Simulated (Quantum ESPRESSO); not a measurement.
# CuO (Tenorite) (C2/c) in Quantum ESPRESSO: a series of runs

One crystal, CuO (Tenorite), is run at these levels: PBEsol, LDA; tasks: Wannier functions.

Program: Quantum ESPRESSO 7.5. These are calculated values, not measurements. Logs are shortened: lines on timing, memory, paths and dates and some standing lists are left out, and cuts for length are marked.

## Step 1: The structure

The structure is monoclinic, space group C2/c (No. 15). Conventional cell: a = 4.684 Å, b = 3.423 Å, c = 5.129 Å, α = 90.00°, β = 99.54°, γ = 90.00°. Cu (site symmetry -1) has 4 O at 1.95 to 1.96 Å as nearest neighbours. O (site symmetry 2) is surrounded by 4 Cu at 1.95 to 1.96 Å.

## Step 2: Wannier functions, PBEsol

Contents of pw.in:

```
&CONTROL
  calculation = 'scf'
  prefix = 'pwscf'
  outdir = './tmp'
  pseudo_dir = './pseudo'
  tprnfor = .true.
  tstress = .true.
  disk_io = 'low'
/
&SYSTEM
  ibrav = 0
  celldm(1) = 8
  nat = 4
  ntyp = 2
  ecutwfc = 56
  ecutrho = 448
  nbnd = 34
  occupations = 'smearing'
  smearing = 'fd'
  degauss = 0.00367493
/
&ELECTRONS
  conv_thr = 8d-10
  electron_maxstep = 120
  mixing_beta = 0.5
/
ATOMIC_SPECIES
Cu    63.5460 cu_pbesol_v1.2.uspp.F.UPF
O     15.9990 o_pbesol_v1.2.uspp.F.UPF
CELL_PARAMETERS alat
  0.5531818906194  -0.4042360396340   0.0000000000000
  0.5531818906194   0.4042360396340   0.0000000000000
 -0.2007898793840   0.0000000000000   1.1947484912637
ATOMIC_POSITIONS crystal
Cu     0.5000000000    0.0000000000    0.5000000000
Cu     0.0000000000    0.5000000000    0.0000000000
O      0.4184000000    0.5816000000    0.7500000000
O      0.5816000000    0.4184000000    0.2500000000
K_POINTS automatic
8 8 4 0 0 0
```

Contents of nscf.in:

```
&CONTROL
  calculation = 'nscf'
  prefix = 'pwscf'
  outdir = './tmp'
  pseudo_dir = './pseudo'
  disk_io = 'low'
/
&SYSTEM
  ibrav = 0
  celldm(1) = 8
  nat = 4
  ntyp = 2
  ecutwfc = 56
  ecutrho = 448
  nbnd = 47
  occupations = 'smearing'
  smearing = 'fd'
  degauss = 0.00367493
  nosym = .true.
  noinv = .true.
/
&ELECTRONS
  conv_thr = 1d-09
  electron_maxstep = 120
  mixing_beta = 0.5
  diago_full_acc = .true.
  startingwfc = 'random'
/
ATOMIC_SPECIES
Cu    63.5460 cu_pbesol_v1.2.uspp.F.UPF
O     15.9990 o_pbesol_v1.2.uspp.F.UPF
CELL_PARAMETERS alat
  0.5531818906194  -0.4042360396340   0.0000000000000
  0.5531818906194   0.4042360396340   0.0000000000000
 -0.2007898793840   0.0000000000000   1.1947484912637
ATOMIC_POSITIONS crystal
Cu     0.5000000000    0.0000000000    0.5000000000
Cu     0.0000000000    0.5000000000    0.0000000000
O      0.4184000000    0.5816000000    0.7500000000
O      0.5816000000    0.4184000000    0.2500000000
K_POINTS crystal
108
  0.00000000   0.00000000   0.00000000 9.25925926e-03
  0.00000000   0.00000000   0.33333333 9.25925926e-03
  0.00000000   0.00000000   0.66666667 9.25925926e-03
  0.00000000   0.16666667   0.00000000 9.25925926e-03
  0.00000000   0.16666667   0.33333333 9.25925926e-03
  0.00000000   0.16666667   0.66666667 9.25925926e-03
[... 100 lines left out ...]
  0.83333333   0.83333333   0.33333333 9.25925926e-03
  0.83333333   0.83333333   0.66666667 9.25925926e-03
```

Contents of pw2wan.in:

```
&INPUTPP
  prefix = 'pwscf'
  outdir = './tmp'
  seedname = 'w'
  write_mmn = .true.
  write_amn = .true.
/
```

Contents of bands.in:

```
&CONTROL
  calculation = 'bands'
  prefix = 'pwscf'
  outdir = './tmp'
  pseudo_dir = './pseudo'
  disk_io = 'low'
/
&SYSTEM
  ibrav = 0
  celldm(1) = 8
  nat = 4
  ntyp = 2
  ecutwfc = 56
  ecutrho = 448
  nbnd = 47
  occupations = 'smearing'
  smearing = 'fd'
  degauss = 0.00367493
/
&ELECTRONS
  conv_thr = 1d-08
  electron_maxstep = 120
  mixing_beta = 0.5
  diago_full_acc = .true.
  startingwfc = 'random'
/
ATOMIC_SPECIES
Cu    63.5460 cu_pbesol_v1.2.uspp.F.UPF
O     15.9990 o_pbesol_v1.2.uspp.F.UPF
CELL_PARAMETERS alat
  0.5531818906194  -0.4042360396340   0.0000000000000
  0.5531818906194   0.4042360396340   0.0000000000000
 -0.2007898793840   0.0000000000000   1.1947484912637
ATOMIC_POSITIONS crystal
Cu     0.5000000000    0.0000000000    0.5000000000
Cu     0.0000000000    0.5000000000    0.0000000000
O      0.4184000000    0.5816000000    0.7500000000
O      0.5816000000    0.4184000000    0.2500000000
K_POINTS crystal
67
  0.00000000   0.00000000   0.00000000 1
 -0.05555600  -0.05555600   0.00000000 1
 -0.11111100  -0.11111100   0.00000000 1
 -0.16666700  -0.16666700   0.00000000 1
 -0.22222200  -0.22222200   0.00000000 1
 -0.27777800  -0.27777800   0.00000000 1
[... 59 lines left out ...]
 -0.06250000   0.00000000   0.06250000 1
  0.00000000   0.00000000   0.00000000 1
```

Contents of w.win:

```
num_wann = 26
num_bands = 39
guiding_centres = true
dis_froz_max = 12.73
dis_num_iter = 600
dis_mix_ratio = 0.5
dis_conv_tol = 1.0d-9
num_iter = 0
search_shells = 100
kmesh_tol = 1.0d-4
conv_tol = 1.0d-8
conv_window = 4
num_print_cycles = 200
fermi_energy = 11.7316
bands_plot = true
write_hr = true
mp_grid = 6 6 3
exclude_bands = 1-8
begin projections
Cu: s;p;d
O: s;p
end projections
begin unit_cell_cart
ang
  2.3418500000  -1.7113000000   0.0000000000
  2.3418500000   1.7113000000   0.0000000000
 -0.8500274268   0.0000000000   5.0578693947
end unit_cell_cart
begin atoms_frac
Cu   0.5000000000   0.0000000000   0.5000000000
Cu   0.0000000000   0.5000000000   0.0000000000
O    0.4184000000   0.5816000000   0.7500000000
O    0.5816000000   0.4184000000   0.2500000000
end atoms_frac
begin kpoint_path
G   0.0000000000   0.0000000000   0.0000000000  Y  -0.5000000000  -0.5000000000   0.0000000000
Y  -0.5000000000  -0.5000000000   0.0000000000  F  -0.5247847702  -0.5247847702   0.3275098836
F  -0.5247847702  -0.5247847702   0.3275098836  L  -0.5000000000  -0.5000000000   0.5000000000
L  -0.5000000000  -0.5000000000   0.5000000000  I  -0.6335075857  -0.3664924143   0.5000000000
I1  -0.3664924143   0.3664924143   0.5000000000  Z   0.0000000000   0.0000000000   0.5000000000
Z   0.0000000000   0.0000000000   0.5000000000  F1  -0.4752152298  -0.4752152298   0.6724901164
Y  -0.5000000000  -0.5000000000   0.0000000000  X1  -0.6127316330  -0.3872683670   0.0000000000
X  -0.3872683670   0.3872683670   0.0000000000  G   0.0000000000   0.0000000000   0.0000000000
G   0.0000000000   0.0000000000   0.0000000000  N  -0.5000000000   0.0000000000   0.0000000000
M  -0.5000000000   0.0000000000   0.5000000000  G   0.0000000000   0.0000000000   0.0000000000
end kpoint_path
bands_num_points = 9
begin kpoints
  0.00000000   0.00000000   0.00000000
  0.00000000   0.00000000   0.33333333
  0.00000000   0.00000000   0.66666667
  0.00000000   0.16666667   0.00000000
  0.00000000   0.16666667   0.33333333
  0.00000000   0.16666667   0.66666667
[... 100 lines left out ...]
  0.83333333   0.83333333   0.33333333
  0.83333333   0.83333333   0.66666667
end kpoints
```

Potentials or basis: GBRV 1.5 PBEsol.

The run is started by

```
$ OMP_NUM_THREADS=1 pw.x -in pw.in > pw.out
$ OMP_NUM_THREADS=1 pw.x -in nscf.in > nscf.out
$ wannier90.x -pp w
$ OMP_NUM_THREADS=1 pw2wannier90.x -in pw2wan.in > pw2wan.out
$ wannier90.x w
$ OMP_NUM_THREADS=1 pw.x -in bands.in > bands.out
```

pw.out:

```text
This program is part of the open-source Quantum ESPRESSO suite
     for quantum simulation of materials; please cite
[... 9 lines left out ...]
     --------------------
     sticks:   dense  smooth     PW     G-vecs:    dense   smooth      PW
     Sum        1021     515    163                43821    15447    2739

     Using Slab Decomposition

     bravais-lattice index     =            0
     lattice parameter (alat)  =       8.0000  a.u.
     unit-cell volume          =     273.5769 (a.u.)^3
     number of atoms/cell      =            4
     number of atomic types    =            2
     number of electrons       =        50.00
     number of Kohn-Sham states=           34
     kinetic-energy cutoff     =      56.0000  Ry
     charge density cutoff     =     448.0000  Ry
     scf convergence threshold =      8.0E-10
     mixing beta               =       0.5000
     number of iterations used =            8  plain     mixing
     Exchange-correlation= SLA  PW   PSX  PSC
                           (   1   4  10   8   0   0   0)

     celldm(1)=   8.000000  celldm(2)=   0.000000  celldm(3)=   0.000000
     celldm(4)=   0.000000  celldm(5)=   0.000000  celldm(6)=   0.000000

     crystal axes: (cart. coord. in units of alat)
               a(1) = (   0.553182  -0.404236   0.000000 )
               a(2) = (   0.553182   0.404236   0.000000 )
               a(3) = (  -0.200790   0.000000   1.194748 )

     reciprocal axes: (cart. coord. in units 2 pi/alat)
               b(1) = (  0.903862 -1.236901  0.151903 )
               b(2) = (  0.903862  1.236901  0.151903 )
               b(3) = ( -0.000000  0.000000  0.836996 )

     PseudoPot. # 1 for Cu read from file:
     cu_pbesol_v1.2.uspp.F.UPF
     Pseudo is Ultrasoft + core correction, Zval = 19.0
     Generated by new atomic code, or converted to UPF format
     Using radial grid of  867 points,  6 beta functions with:
                l(1) =   0
                l(2) =   0
                l(3) =   1
                l(4) =   1
                l(5) =   2
                l(6) =   2
     Q(r) pseudized with  8 coefficients,  rinner =    1.150   1.150   1.150
                                                       1.150   1.150

     PseudoPot. # 2 for O  read from file:
     o_pbesol_v1.2.uspp.F.UPF
     Pseudo is Ultrasoft + core correction, Zval =  6.0
     Generated by new atomic code, or converted to UPF format
     Using radial grid of  737 points,  5 beta functions with:
                l(1) =   0
                l(2) =   0
                l(3) =   1
                l(4) =   1
                l(5) =   2
     Q(r) pseudized with  8 coefficients,  rinner =    0.900   0.900   0.900
                                                       0.900   0.900

     atomic species   valence    mass     pseudopotential
     Cu               19.00    63.54600     Cu( 1.00)
     O                 6.00    15.99900     O ( 1.00)

      4 Sym. Ops., with inversion, found ( 2 have fractional translation)

   Cartesian axes

     site n.     atom                  positions (alat units)
         1        Cu     tau(   1) = (   0.1761960  -0.2021180   0.5973742  )
         2        Cu     tau(   2) = (   0.2765909   0.2021180   0.0000000  )
         3        O      tau(   3) = (   0.4025895   0.0659713   0.8960614  )
         4        O      tau(   4) = (   0.5029844  -0.0659713   0.2986871  )

     number of k points=    78  Fermi-Dirac smearing, width (Ry)=  0.0037
                       cart. coord. in units 2pi/alat
        k(    1) = (   0.0000000   0.0000000   0.0000000), wk =   0.0078125
        k(    2) = (   0.0000000   0.0000000   0.2092491), wk =   0.0156250
        k(    3) = (   0.0000000   0.0000000  -0.4184981), wk =   0.0078125
        k(    4) = (   0.1129827   0.1546126   0.0189879), wk =   0.0312500
        k(    5) = (   0.1129827   0.1546126   0.2282370), wk =   0.0312500
        k(    6) = (   0.1129827   0.1546126  -0.3995102), wk =   0.0312500
[... 70 lines left out ...]
        k(   77) = (  -0.9038618   0.0000000   0.0573457), wk =   0.0156250
        k(   78) = (  -0.9038618   0.0000000  -0.5704015), wk =   0.0078125

     Dense  grid:    43821 G-vectors     FFT dimensions: (  40,  40,  72)

     Smooth grid:    15447 G-vectors     FFT dimensions: (  27,  27,  48)

     Check: negative core charge=   -0.000002

     Initial potential from superposition of free atoms

     starting charge      48.0000, renormalised to      50.0000
     Starting wfcs are   34 randomized atomic wfcs

     Self-consistent Calculation

     iteration #  1     ecut=    56.00 Ry     beta= 0.50
     Davidson diagonalization with overlap
     ethr =  1.00E-02,  avg # of iterations =  4.3

     total energy              =    -868.81813838 Ry
     estimated scf accuracy    <       4.77355017 Ry
[... 71 lines left out ...]
     iteration # 12     ecut=    56.00 Ry     beta= 0.50
     Davidson diagonalization with overlap
     ethr =  6.88E-12,  avg # of iterations =  2.6

     End of self-consistent calculation

          k = 0.0000 0.0000 0.0000 (  1951 PWs)   bands (ev):

  -100.5517-100.5510 -58.2424 -58.2421 -58.2114 -58.2028 -57.8397 -57.8393
    -8.2093  -6.8354   3.3911   6.0744   6.4764   8.3411   8.5281   8.5298
     8.5925   8.6901   8.9609   9.0494   9.2874   9.4606   9.5203  10.0248
    11.9269  12.6722  13.3246  17.5350  19.7576  24.8647  27.2275  27.8445
    28.2527  28.5535
[... 339 lines left out ...]
  -100.5513-100.5510 -58.2445 -58.2439 -58.2094 -58.2048 -57.8411 -57.8411
    -7.8062  -6.9567   4.2669   5.9196   6.3095   6.7085   7.3452   7.5723
     8.7743   9.1424   9.2475   9.4094   9.5061   9.6862   9.9488  10.0738
    11.4446  12.1526  15.3193  17.6551  20.8603  22.7397  24.1753  26.2837
    26.8998  28.0560

          k = 0.0000-0.3092-0.4185 (  1942 PWs)   bands (ev):

  -100.5511-100.5511 -58.2442 -58.2442 -58.2071 -58.2071 -57.8411 -57.8411
    -7.4076  -7.4076   5.3516   5.3516   6.4441   6.4441   7.1589   7.1589
     8.8878   8.8878   9.3211   9.3211   9.6553   9.6553  10.1732  10.1732
    11.6079  11.6079  16.4792  16.4792  22.8221  22.8221  23.8634  23.8634
    27.7706  27.7706
[... 139 lines left out ...]
  -100.5507-100.5506 -58.2497 -58.2482 -58.2075 -58.2065 -57.8449 -57.8440
    -7.3083  -6.7281   4.8526   5.4111   5.7691   6.0834   6.3075   7.3790
     9.0450   9.2888   9.3347   9.4243   9.7590   9.7817  10.0370  10.1483
    10.9725  12.0124  17.1246  17.7311  21.1721  21.3622  22.2929  24.8809
    26.1430  26.5410

          k = 0.0000-0.6185-0.4185 (  1944 PWs)   bands (ev):

  -100.5506-100.5506 -58.2490 -58.2490 -58.2070 -58.2070 -57.8444 -57.8444
    -7.0304  -7.0304   5.2432   5.2432   5.8777   5.8777   6.7789   6.7789
     9.1494   9.1494   9.3609   9.3609   9.8174   9.8174  10.1832  10.1832
    11.2770  11.2770  17.4574  17.4574  21.3350  21.3350  23.8090  23.8090
    26.3842  26.3842
[... 83 lines left out ...]
  -100.5501-100.5501 -58.2534 -58.2534 -58.2069 -58.2069 -57.8471 -57.8471
    -6.7727  -6.7727   5.2649   5.2649   5.6621   5.6621   6.5914   6.5914
     9.1234   9.1234   9.3731   9.3731   9.8822   9.8822  10.2034  10.2034
    11.4382  11.4382  17.3438  17.3438  20.6445  20.6445  23.8257  23.8257
    26.3238  26.3238

          k =-0.9039 0.0000-0.1519 (  1920 PWs)   bands (ev):

  -100.5501-100.5498 -58.2572 -58.2530 -58.2100 -58.2038 -57.8494 -57.8466
    -6.8844  -6.5157   4.1362   5.4968   5.6702   6.2188   6.9143   7.7515
     8.4734   9.0407   9.3994   9.4213   9.5414   9.5507  10.0700  10.4743
    11.0427  12.7996  14.8464  18.6403  20.0339  21.6041  22.9411  23.9721
    25.4942  26.5034

          k =-0.9039 0.0000 0.0573 (  1925 PWs)   bands (ev):

  -100.5501-100.5498 -58.2566 -58.2536 -58.2091 -58.2047 -57.8490 -57.8470
    -6.8337  -6.5732   4.3835   5.4243   5.8782   6.1521   6.5215   7.2497
     8.6293   9.3158   9.3924   9.4487   9.5962   9.7520  10.2977  10.4095
    10.9627  12.2625  15.4431  18.2113  19.7998  21.3302  23.7478  24.1529
    26.3541  26.9916

          k =-0.9039 0.0000-0.5704 (  1926 PWs)   bands (ev):

  -100.5500-100.5500 -58.2551 -58.2551 -58.2069 -58.2069 -57.8480 -57.8480
    -6.7067  -6.7067   5.0084   5.0084   5.9958   5.9958   6.5973   6.5973
     8.9577   8.9577   9.4303   9.4303  10.0217  10.0217  10.3818  10.3818
    11.3106  11.3106  16.7385  16.7385  20.5782  20.5782  24.4334  24.4334
    27.4576  27.4576

     the Fermi energy is    11.7316 ev

!    total energy              =    -871.35834653 Ry
     estimated scf accuracy    <          7.8E-10 Ry
     smearing contrib. (-TS)   =      -0.00130612 Ry
     internal energy E=F+TS    =    -871.35704041 Ry

     The total energy is F=E-TS. E is the sum of the following terms:
     one-electron contribution =    -619.82688046 Ry
     hartree contribution      =     336.65549003 Ry
     xc contribution           =     -91.01671698 Ry
     ewald contribution        =    -497.16893300 Ry

     convergence has been achieved in  12 iterations

     Forces acting on atoms (cartesian axes, Ry/au):

     atom    1 type  1   force =     0.00000000    0.00000000   -0.00000000
     atom    2 type  1   force =     0.00000000    0.00000000    0.00000000
     atom    3 type  2   force =    -0.00000000   -0.01373247   -0.00000000
     atom    4 type  2   force =     0.00000000    0.01373247    0.00000000

     Total force =     0.019421     Total SCF correction =     0.000003

     Computing stress (Cartesian axis) and pressure

          total   stress  (Ry/bohr**3)                   (kbar)     P=      -22.35
  -0.00018245   0.00000000  -0.00004320          -26.84        0.00       -6.35
   0.00000000  -0.00000405  -0.00000000            0.00       -0.60       -0.00
  -0.00004320   0.00000000  -0.00026935           -6.35        0.00      -39.62

=------------------------------------------------------------------------------=
   JOB DONE.
=------------------------------------------------------------------------------=
```

Wall time 8.3 min (1 thread of Intel Xeon Platinum 8259CL at 2.50GHz (Skylake/Cascade Lake), shared host); peak memory 0.27 GiB.

What came out:

```yaml
Free_energy: -11855.4343 eV
Pressure: -2.2 GPa
Largest_force: 0.353 eV/Å
Band_gap_on_the_k_mesh: none (metal or under the smearing width)
Total_Wannier_spread: 20.94 Å² over 26 functions
RMS_miss_of_the_Wannier_bands: 0.002 eV
```

Forces in eV/Å, atoms in the order of the input:
```
Cu   0.000  0.000  0.000
Cu   0.000  0.000  0.000
O    0.000 -0.353  0.000
O    0.000  0.353  0.000
```

Stress tensor (GPa, compression positive):
```
-2.68  0.00 -0.64
 0.00 -0.06  0.00
-0.64  0.00 -3.96
```

Levels at the corners of the path, in eV from the Fermi level:
| point | band 23 | band 24 | band 25 | band 26 | band 27 | band 28 |
| --- | --- | --- | --- | --- | --- | --- |
| Γ | -2.21 | -1.71 | 0.20 | 0.94 | 1.59 | 5.80 |
| Y | -1.66 | -1.26 | -0.69 | 1.07 | 3.11 | 6.91 |
| F | -1.37 | -1.36 | -0.68 | 0.18 | 4.03 | 5.96 |
| L | -1.35 | -1.35 | -0.42 | -0.42 | 5.01 | 5.01 |
| I | -1.54 | -1.54 | -0.30 | -0.30 | 5.66 | 5.66 |
| I1 | -1.54 | -1.54 | -0.30 | -0.30 | 5.66 | 5.66 |
| Z | -1.57 | -1.57 | 0.23 | 0.23 | 3.80 | 3.80 |
| F1 | -1.37 | -1.36 | -0.68 | 0.18 | 4.03 | 5.96 |
| Y | -1.66 | -1.26 | -0.69 | 1.07 | 3.11 | 6.91 |
| X1 | -1.44 | -1.35 | -1.34 | 0.89 | 4.68 | 6.99 |
| X | -1.44 | -1.35 | -1.34 | 0.89 | 4.68 | 6.99 |
| Γ | -2.21 | -1.71 | 0.20 | 0.94 | 1.59 | 5.80 |
| N | -1.57 | -1.45 | -0.01 | 0.25 | 4.65 | 6.11 |
| M | -1.76 | -1.65 | -0.10 | 0.74 | 4.91 | 6.40 |
| Γ | -2.21 | -1.71 | 0.20 | 0.94 | 1.59 | 5.80 |

Wannier functions:
```tsv
function	nearest atom	distance (Å)	spread (Å²)	on-site energy from the reference level (eV)
1	1 Cu	0.00	1.56	6.29
2	1 Cu	0.00	1.73	12.83
3	1 Cu	0.00	1.72	12.83
4	1 Cu	0.00	1.75	11.29
5	1 Cu	0.00	0.36	-2.66
6	1 Cu	0.00	0.34	-2.68
7	1 Cu	0.00	0.35	-2.61
8	1 Cu	0.00	0.36	-2.57
9	1 Cu	0.00	0.36	-2.57
10	2 Cu	0.00	1.56	6.29
11	2 Cu	0.00	1.73	12.83
12	2 Cu	0.00	1.72	12.83
13	2 Cu	0.00	1.75	11.29
14	2 Cu	0.00	0.36	-2.66
15	2 Cu	0.00	0.34	-2.68
16	2 Cu	0.00	0.35	-2.61
17	2 Cu	0.00	0.36	-2.57
18	2 Cu	0.00	0.36	-2.57
19	3 O	0.00	0.45	-17.11
20	3 O	0.01	0.48	-2.97
21	3 O	0.00	0.49	-2.97
22	3 O	0.02	0.53	-2.93
23	4 O	0.00	0.45	-17.11
24	4 O	0.01	0.48	-2.97
25	4 O	0.00	0.49	-2.97
26	4 O	0.02	0.53	-2.93
```

Parts of the spread (Å²): invariant 12.21, diagonal 0.001, off-diagonal 8.72, total 20.94. Against the direct bands the interpolation misses by 2 meV (root mean square) and 16 meV at most, for states up to 1 eV over the reference level.

Caveat: the run has no spin polarisation; semilocal functionals often make such compounds metallic where correlation or magnetic order opens a gap, which also shifts bond lengths.

[end of part 1 of 2]
